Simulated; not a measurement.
# Hf5Sn3, a database entry at a rescaled volume

```yaml
crystal:
  lattice:
    - [8.43089, 0.00000, 0.00000]
    - [-4.21545, 7.30137, 0.00000]
    - [0.00000, 0.00000, 5.85068]
  atoms:
    - { symbol: Hf, position: [0.33330, 0.66670, 0.00000] }
    - { symbol: Hf, position: [0.66660, 0.33330, 0.50000] }
    - { symbol: Hf, position: [0.66670, 0.33330, 0.00000] }
    - { symbol: Hf, position: [0.33340, 0.66670, 0.50000] }
    - { symbol: Sn, position: [0.60000, 0.00000, 0.25000] }
    - { symbol: Sn, position: [0.60000, 0.60000, 0.75000] }
    - { symbol: Sn, position: [0.00000, 0.60000, 0.25000] }
    - { symbol: Sn, position: [0.40000, 0.00000, 0.75000] }
    - { symbol: Sn, position: [0.40000, 0.40000, 0.25000] }
    - { symbol: Sn, position: [0.00000, 0.40000, 0.75000] }
    - { symbol: Hf, position: [0.23000, 0.00000, 0.25000] }
    - { symbol: Hf, position: [0.23000, 0.23000, 0.75000] }
    - { symbol: Hf, position: [0.00000, 0.23000, 0.25000] }
    - { symbol: Hf, position: [0.77000, 0.00000, 0.75000] }
    - { symbol: Hf, position: [0.77000, 0.77000, 0.25000] }
    - { symbol: Hf, position: [0.00000, 0.77000, 0.75000] }
```

Method: PBE, no spin polarisation; PAW, plane waves to 420 eV, 4×4×5 Γ-centred mesh, methfessel-paxton occupations (width 0.0224 eV), atoms fixed.

**Question.** Metal or insulator?

**Answer.** It is a metal, with about 12 states/eV a cell as the mean within 0.25 eV of the Fermi level, mostly Hf d (85 %).

**Question.** Give the Bader charges.

**Answer.** Bader charges in e: Hf +0.85 to +0.91, Sn -1.46. In the mean Hf gives up most and Sn takes most.

**Question.** Is the cell too large or too small?

**Answer.** The pressure is -1.8 GPa (compression positive), so with the atoms held at these fractions the cell would first shrink. The principal stresses -4.5, -0.5, -0.5 GPa differ, so its shape would change too.

**Question.** What is the formation energy?

**Answer.** -0.35 eV an atom against the elements' usual phases (free molecules for gases, crystals otherwise, with no correction for O₂ or N₂), so it is bound against them; other compounds may still compete. Relaxing would lower it.

Origin: a database entry at a rescaled volume.

The run behind this (16 atoms in its input) took 2.9 min of wall time on one thread (processor not recorded). The program was a development build.
